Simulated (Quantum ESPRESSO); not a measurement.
## CoO under changes of volume

One of the cells (9.584 Å³/atom); the others are scaled copies at fixed shape and fractional positions:

```xyz
2
Lattice="-1.5080 1.5080 2.1072 1.5080 -1.5080 2.1072 1.5080 1.5080 -2.1072" Properties=species:S:1:pos:R:3 pbc="T T T"
Co    0.0000    0.0000    0.0000
O     0.0000    0.0000    2.1072
```

- Program: Quantum ESPRESSO 7.5
- Functional: LDA
- Potentials or basis: GBRV 1.5 LDA
- Cutoff: 762 eV
- Density cutoff: 6095 eV
- k mesh: 12 × 12 × 12
- Occupations: fermi-dirac, width 0.05 eV
- Spin: collinear spin, ferromagnetic start
- Starting moments: [2.0, 0.0] μB

```csv
volume (Å³/atom),energy over the lowest point (meV/atom),pressure (GPa),moment (μB per cell)
9.009,0.00,-8.7,2.66
9.201,11.30,-11.1,2.81
9.392,25.79,-14.0,2.90
9.584,43.94,-17.0,2.95
9.776,65.62,-19.8,2.97
9.967,90.58,-22.3,2.99
10.159,?,?,?
```

Task: What does the run at 10.159 Å³/atom give?

Result: Energy over the lowest point 118.58 meV/atom; pressure -24.7 GPa; moment 2.99 μB per cell.

Worked out: A Birch-Murnaghan fit of order 3 (a polynomial in V^(-2/3)) to the other rows has no minimum within the range. It gives 119.19 meV/atom at 10.159 Å³/atom, against the run's 118.58, and -dE/dV = -25.3 GPa, against -24.7. A parabola through the other rows of the moment, of slope -0.282 μB per Å³/atom there, extrapolates to 2.94 μB, against the run's 2.99.

Energies are extrapolated to zero smearing.

Caveats: a cell with one magnetic atom can't hold antiferromagnetic order, which such compounds often take.

Timing: 7 timed runs behind this (LDA single point; inputs of 2 atoms) took 87 s to 2.2 min of wall time each (median 95 s), on 2 MPI ranks of Arm Neoverse V1. Launch command: `OMP_NUM_THREADS=1 mpirun -n 2 pw.x -nk 2 -in pw.in > pw.out`. The hosts were shared, so the times are rough.
